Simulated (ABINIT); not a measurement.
Runs of ABINIT 10.8.3 (patched build) on Pt. The structure is cubic, space group Fm-3m (No. 225). Conventional cell: a = 3.922 Å, b = 3.922 Å, c = 3.922 Å, α = 90.00°, β = 90.00°, γ = 90.00°. Pt (site symmetry m-3m) is surrounded by 12 Pt at 2.77 Å. 

```csv
task,level,potentials or basis,cell,k mesh,cutoff (eV),smearing,electron-positron correlation,fine-grid cutoff,cell freedom (optcell),optimiser (ionmov),cutoff smearing ecutsm (Ha),gap on the mesh (eV),pressure (GPa)
positron lifetime,PBE,JTH PAW PBE v2.0,as given,8 × 8 × 8,327,methfessel-paxton 0.1 eV,Boronski-Nieminen GGA,653.073 eV,-,-,-,none,-
relaxation of cell and atoms,LDA,PseudoDojo NC SR LDA v0.4.1 standard,relaxed,9 × 9 × 9,1088,fermi-dirac 0.05 eV,-,-,2,2,0.5,none,0.0
optical spectrum,LDA,PseudoDojo NC SR LDA v0.4.1 standard,cell relaxed at zero pressure by an earlier run,"12 × 12 × 12, with 4 shifts",1088,gaussian 0.136 eV,-,-,-,-,0.5,-,(a)
single point,LDA,PseudoDojo NC SR LDA v0.4.1 standard,cell relaxed,9 × 9 × 9,1088,fermi-dirac 0.05 eV,-,-,-,-,-,none,-0.2
```

Alike in all rows: no spin polarisation.

**Question.** Fill in the values left out.

**Answer.** (a) 0.4.

Caveats: the PAW basis is incomplete for the positron (some runs); the intraband (Drude) term is left out (some runs); spectra need much finer meshes, so this one isn't converged (some runs); independent-particle spectra lack excitons (some runs).

A k mesh can miss the band edges, and the runs leave out spin-orbit coupling on Pt.

A gap of «none» marks a metal or a gap under the smearing width.

The runs don't all hold the same shells in valence.

Timing: 4 timed runs behind this took 5 s to 7.1 min of wall time each, on one thread of Arm Neoverse V1. Among them: LDA single point, 14 s; LDA cell relaxation, 78 s. The times give a sense of scale, and aren't a controlled comparison. The hosts were shared with other jobs, which can slow a run.
